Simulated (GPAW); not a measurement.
Ge:

```
Ge
1.0
    -2.49590    2.65086    1.43695
     2.49590   -2.65086    1.43695
     2.49590    2.65086   -1.43695
Ge
2
Cartesian
  0.0000 1.3254 0.1841
  2.4959 1.3254 1.2529
```

This isn't the form of Ge at room conditions, which is diamond.

| Property | Result |
| --- | --- |
| Program | GPAW 26.7.0 |
| Task | relaxation of cell and atoms |
| Functional | revPBE |
| Dispersion | D3(BJ)+ATM |
| Potentials or basis | the program's PAW data sets (release 1.2.1) made for this functional |
| Cutoff | 600 eV |
| Basis | pw |
| k mesh | 8 × 8 × 8 |
| Occupations | fermi-dirac, width 0.05 eV |
| Spin | no spin polarisation |

At the start: pressure -3.2 GPa; volume 19.01 Å³/atom.

Q: Where does the relaxation end?

A: Over 7 steps the energy falls by 9.8 meV/atom and the volume is 18.19 Å³/atom (-4.3 %); space group Imma (No. 74, to 0.05 Å).

Step by step:
```csv
step,energy change (eV),largest force (eV/Å),pressure (GPa),volume (Å³)
1,0.0000,0.0176,-3.23,38.03
2,-0.0059,0.0182,-2.69,37.72
3,-0.0188,0.0190,0.26,36.22
4,-0.0190,0.0185,0.09,36.30
5,-0.0193,0.0165,-0.10,36.38
6,-0.0195,0.0131,-0.16,36.42
7,-0.0196,0.0113,-0.07,36.38
```

Final structure:
```
Ge
1.0
    -2.44086    2.60575    1.42999
     2.44086   -2.60575    1.42999
     2.44086    2.60575   -1.42999
Ge
2
Direct
  0.31584 0.06584 0.25000
  0.68416 0.93416 0.75000
```

Caveat: the real-space grid changes only in steps as the cell moves; pairwise dispersion overbinds metals, which lowers pressure and volume.

Timing: the GPAW run behind this (2 atoms in its input) took 3.7 min on one thread of Arm Neoverse V2. The host was shared, so the time is rough.
